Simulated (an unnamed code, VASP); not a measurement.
One calculation of InAs, two programs

The input INCAR:

```
PREC     = Accurate       # precision mode
ENCUT    = 580            # plane-wave cutoff, eV
EDIFF    = 1E-6           # SCF threshold, eV
ISMEAR   = -1             # smearing method
SIGMA    = 0.05           # smearing width, eV
LREAL    = F              # projectors in reciprocal space
LASPH    = T              # aspherical terms in the spheres
NELM     = 80             # most SCF steps
ALGO     = Normal         # electronic algorithm
ISIF     = 3              # what is computed and relaxed
LWAVE    = F              # write WAVECAR
LCHARG   = F              # write CHGCAR
GGA      = PE             # functional
IBRION   = 2              # ionic algorithm
NSW      = 40             # ionic steps
EDIFFG   = -0.01          # ionic threshold
```

KPOINTS

```
regular mesh
0
Gamma
  7 7 4
```

POSCAR

```
InAs
1.0
    4.3113997005      0.0000000000      0.0000000000
   -2.1556998503      3.7337816665      0.0000000000
    0.0000000000      0.0000000000      7.0887855800
In As
2 2
Direct
    0.3333333333      0.6666666667      0.0005881400
    0.6666666667      0.3333333333      0.5005881400
    0.3333333333      0.6666666667      0.3749118600
    0.6666666667      0.3333333333      0.8749118600
```

input.yaml

```yaml
crystal:
  lattice:
    - [4.3113997005, 0.0, 0.0]
    - [-2.1556998503, 3.7337816665, 0.0]
    - [0.0, 0.0, 7.08878558]
  atoms:
    - { symbol: In, position: [0.3333333333, 0.6666666667, 0.00058814] }
    - { symbol: In, position: [0.6666666667, 0.3333333333, 0.50058814] }
    - { symbol: As, position: [0.3333333333, 0.6666666667, 0.37491186] }
    - { symbol: As, position: [0.6666666667, 0.3333333333, 0.87491186] }
hamiltonian:
  xc: pbe
  pseudopotentials: { kind: paw }
kpoints:
  mp_grid: { grid: [7, 7, 4] }
scf:
  occupations: { method: fermi_dirac, width: 0.05 }
output:
  forces: true
  stress: true
  write_density: true
  write_potential: true
  elf: true
  volumetric_format: npy
relax:
  f_tol: 0.01
  max_steps: 40
  cell: { stress_tol: 0.05 }
```

Measurements of this composition are mostly on another form, of space group No. 216.

Alike in both runs: task relaxation of cell and atoms; functional PBE; k mesh 7 × 7 × 4; occupations fermi-dirac, width 0.05 eV; no spin polarisation.

|  | VASP | unnamed code |
| --- | --- | --- |
| version | VASP 6.6.1 | unnamed code |
| potentials or method | VASP PAW PBE potentials, release 54 (In, As) | unnamed-code PAW |
| plane-wave cutoff (eV) | 580 | 420 |
| valence electrons in the cell | 16 | 56 |

|  | VASP | unnamed code | unnamed code less VASP |
| --- | --- | --- | --- |
| gap on the k mesh at the Fermi level, each at its own relaxed structure (eV) | none | none | - |
| relaxed volume (Å³/atom) | 29.95 | 29.61 | -0.342 |
| relaxed cell length with the largest relative difference (Å) | 7.202 | 7.173 | -0.0286 |
| energy change over the relaxation (meV/atom) | -11 | -6 | +5.1 |

A gap of «none» marks a metal or a gap that the smearing closes. The two sets of potentials don't hold the same shells in valence.

Caveats: this crystal is a semiconductor, whose small gap the functional closes, so the metal is an error of the method; the plane-wave basis is chosen anew once the cell has moved, so the energies of steps on either side of that aren't comparable (unnamed code).

How long it took:

|  | VASP | unnamed code |
| --- | --- | --- |
| wall time | not given | 34 s |
| run on | 1 core | 2 threads |
| processor | Intel Xeon 6975P-C (Granite Rapids) | Intel Xeon at 2.5 GHz (Skylake/Cascade Lake) |
| launch command | `mpirun -np 1 vasp_std > vasp.out` | `dft run input.yaml --threads 2 --pin off --max-ram 5632MiB --backend cpu --events-out ev --progress --plain --runs-dir out` |

Each time is that of a single run on a host shared with other jobs, which can slow it. The unnamed code's time covers its whole relaxation, of 5 steps. The unnamed code was a development build.
